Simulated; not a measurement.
SiC (F-43m)

Method: DFT r2SCAN, scalar-relativistic, plane waves, PAW.

Settings: cutoff 500 eV, Γ-centred mesh 10×10×10 on the computed 2-atom cell, Gaussian smearing of 0.02 eV; no spin polarisation.

The structure is relaxed at this level of theory with its symmetry kept.

```yaml
crystal:
  lattice:
    - [0.00000, 2.17818, 2.17818]
    - [2.17818, 0.00000, 2.17818]
    - [2.17818, 2.17818, 0.00000]
  atoms:
    - { symbol: Si, position: [0.00000, 0.00000, 0.00000] }
    - { symbol: C, position: [0.25000, 0.25000, 0.25000] }
```

* Space group: F-43m (No. 216)
* Volume per atom: 10.33 Å³
* Formation energy from the elements' standard states (uncorrected): -0.300 eV/atom
* Generalised Kohn–Sham band gap: 1.71 eV, indirect from Γ to X
* Löwdin character of the top 1 eV of the valence band: C 2p 82 %, Si 3p 14 %
* Löwdin character of the lowest 1 eV of the conduction band: Si 3p 50 %, C 2s 27 %, unprojected 17 %
* Electron masses at the edge by Cartesian direction of the standard setting (m_e; degenerate bands sorted by energy; no spin-orbit coupling): x: 0.64; y: 0.23; z: 0.23
* Hole masses at the edge by Cartesian direction of the standard setting (m_e; degenerate bands sorted by energy; no spin-orbit coupling): x: 0.57, 0.57, 0.35; y: 0.57, 0.57, 0.35; z: 0.57, 0.57, 0.35
* Bulk modulus: 227 GPa
* Its pressure derivative: 3.9
* Bader charges (e): Si (1 in the cell) 2.87, C (1 in the cell) -2.87

Cost: 10 of the runs behind this (inputs of 2 to 4 atoms) took 1.9 to 21 s of wall time each (median 2.9 s), on one thread of Arm Neoverse V2 (where recorded). Among them: r2SCAN single point (5 runs), 1.9 to 21 s each; r2SCAN cell relaxation, 7.6 s. The times give a sense of scale, and aren't a controlled comparison. Some hosts were shared with other jobs. The program was a development build.
